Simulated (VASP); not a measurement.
## GaPt3 under changes of volume

One of the cells (15.242 Å³/atom); the others are scaled copies at fixed shape and fractional positions:

```
CELL_PARAMETERS angstrom
3.93577 0.00000 0.00000
0.00000 3.93577 0.00000
0.00000 0.00000 3.93577
ATOMIC_POSITIONS crystal
Pt 0.50000 0.00000 0.50000
Pt 0.50000 0.50000 0.00000
Pt 0.00000 0.50000 0.50000
Ga 0.00000 0.00000 0.00000
```

The cell comes from a database or a generator and needn't be the stable form of this composition.

| Item | Value |
| --- | --- |
| Program | VASP 6.6.1 |
| Functional | PBE |
| Potentials or basis | VASP PAW PBE potentials, release 64 (Pt, Ga_d) |
| Cutoff | 520 eV |
| k mesh | 7 × 7 × 7 |
| Occupations | fermi-dirac, width 0.05 eV |
| Spin | no spin polarisation |

| volume (Å³/atom) | energy over the lowest point (meV/atom) | pressure (GPa) |
| --- | --- | --- |
| 14.046 | 84.08 | 23.3 |
| 14.345 | 46.88 | 16.6 |
| 14.644 | ? | ? |
| 15.242 | 0.00 | 0.9 |
| 15.540 | 2.02 | -3.2 |
| 15.839 | 11.21 | -6.7 |

Question: What does the run at 14.644 Å³/atom give?

Answer: Energy over the lowest point 21.34 meV/atom; pressure 10.7 GPa.

Worked out: A Birch-Murnaghan fit of order 3 (a polynomial in V^(-2/3)) to the other rows has its minimum at 15.31 Å³/atom with B0 = V·E''(V) = 216 GPa and B' = 5.2. It gives 21.32 meV/atom at 14.644 Å³/atom, against the run's 21.34, and -dE/dV = 10.8 GPa, against 10.7.

Energies are extrapolated to zero smearing.

Cost: 6 timed runs behind this (PBE equation of state; inputs of 4 atoms) took 21 to 29 s of wall time each (median 23 s), on one MPI rank of Intel Xeon Platinum 8488C (Sapphire Rapids). Launch command: `mpirun -np 1 vasp_std > vasp.out`. The hosts were shared with other jobs.
